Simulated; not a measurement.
NMR crystallography of ZrO2: given against relaxed positions

Start: a refined structure from the COD, atoms as given.

Space group P2_1/c (No. 14); a = 5.0590, b = 5.2097, c = 5.1763 Å, β = 98.28°.

| site | Wyckoff | site symmetry | x | y | z |
| --- | --- | --- | --- | --- | --- |
| Zr | 4e | 1 | 0.2753 | 0.0365 | 0.2101 |
| O5 | 4e | 1 | 0.0827 | 0.3585 | 0.3176 |
| O9 | 4e | 1 | 0.4436 | 0.7595 | 0.4903 |

One atom of each set is listed.

Level of theory: DFT, PBE, plane waves and PAW (field gradients read without the response of the frozen cores, which leaves them typically 4 to 6 % off), scalar-relativistic, 420 eV cutoff, Γ-centred 4×4×4 k-points, Fermi–Dirac smearing 0.02 eV.

The largest force at the start is 0.33 eV/Å. Relaxing the ions at fixed cell moves them by 0.036 Å at most (atom 8, O) and 0.028 Å rms.

```json
{"site": "Zr", "moved (Å)": "0.019", "first shell before": "7 O at 2.02–2.22 Å", "first shell after": "7 O at 2.03–2.21 Å", "V_zz before (10²¹ V/m²)": "7.47", "η before": "0.43"}
{"site": "O5", "moved (Å)": "0.036", "first shell before": "3 Zr at 2.02–2.19 Å", "first shell after": "3 Zr at 2.03–2.19 Å", "V_zz before (10²¹ V/m²)": "1.66", "η before": "0.73"}
{"site": "O9", "moved (Å)": "0.025", "first shell before": "4 Zr at 2.13–2.22 Å", "first shell after": "4 Zr at 2.12–2.21 Å", "V_zz before (10²¹ V/m²)": "-1.32", "η before": "0.51"}
```

(1) What are V_zz and η after the relaxation?

Results:

(1) 

```json
{"site": "Zr", "V_zz after": "7.33", "η after": "0.33", "change of V_zz": "-0.14"}
{"site": "O5", "V_zz after": "1.59", "η after": "0.92", "change of V_zz": "-0.07"}
{"site": "O9", "V_zz after": "-1.43", "η after": "0.58", "change of V_zz": "-0.11"}
```

The largest change of V_zz is on Zr, from 7.47 to 7.33. In per cent, |V_zz| changes by -2 on Zr, -4 to +9 on O (all sites that start above 0.5). Where |V_zz| stays above 0.1, η moves most on O5, from 0.73 to 0.92.

At this cell the PBE pressure is 11 GPa, so with PBE the cell would grow if it were relaxed. The entry's cell may itself be off. Without spin–orbit coupling (the program notes it for Zr) the gradients can shift by some per cent, and by up to a factor of two, as the program warns.

Cost: of two timed runs behind this (inputs of 12 atoms), the shorter needed 14 s of wall time and the longer 34 s, on one thread of Intel Xeon Platinum 8488C (Sapphire Rapids). Launch command: `dft run input.yaml --threads 1 --pin off --max-ram 3072MiB --backend cpu --events-out ev --progress --plain --runs-dir out`. The hosts were shared with other jobs. The program was a development build.
